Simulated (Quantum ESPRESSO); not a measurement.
Here is a Quantum ESPRESSO 7.5 calculation.

pw.in

```
&CONTROL
  calculation = 'scf'
  prefix = 'pwscf'
  outdir = './tmp'
  pseudo_dir = './pseudo'
  tprnfor = .true.
  tstress = .true.
  disk_io = 'nowf'
/
&SYSTEM
  ibrav = 0
  nat = 4
  ntyp = 2
  ecutwfc = 55
  ecutrho = 440
  nbnd = 26
  occupations = 'smearing'
  smearing = 'fd'
  degauss = 0.00367493
/
&ELECTRONS
  conv_thr = 8d-10
  electron_maxstep = 120
  mixing_beta = 0.5
/
ATOMIC_SPECIES
Se    78.9710 Se_pbe_v1.uspp.F.UPF
Ti    47.8670 ti_pbe_v1.4.uspp.F.UPF
CELL_PARAMETERS angstrom
   3.5590000000    0.0000000000    0.0000000000
  -1.7795000000    3.0821844121    0.0000000000
   0.0000000000    0.0000000000    6.2200000000
ATOMIC_POSITIONS crystal
Se     0.6666666667    0.3333333333    0.7500000000
Se     0.3333333333    0.6666666667    0.2500000000
Ti     0.0000000000    0.0000000000    0.5000000000
Ti     0.0000000000    0.0000000000    0.0000000000
K_POINTS automatic
9 9 5 0 0 0
```

Potentials or basis: SSSP 1.3 efficiency PBE.

The run is started by

```bash
$ OMP_NUM_THREADS=1 pw.x -in pw.in > pw.out
```

**Question.** Estimate the band gap on the k mesh.

**Answer.** None (metal or under the smearing width).

**Question.** Estimate the pressure.

**Answer.** 4.6 GPa.

Stress tensor (GPa, compression positive):
```
 1.23  0.00  0.00
 0.00  1.23  0.00
 0.00  0.00 11.29
```

Run time: the PBE single point behind this (4 atoms in its input) took 74 s of wall time on one thread of Arm Neoverse V1. The host was shared with other jobs, which can slow a run.
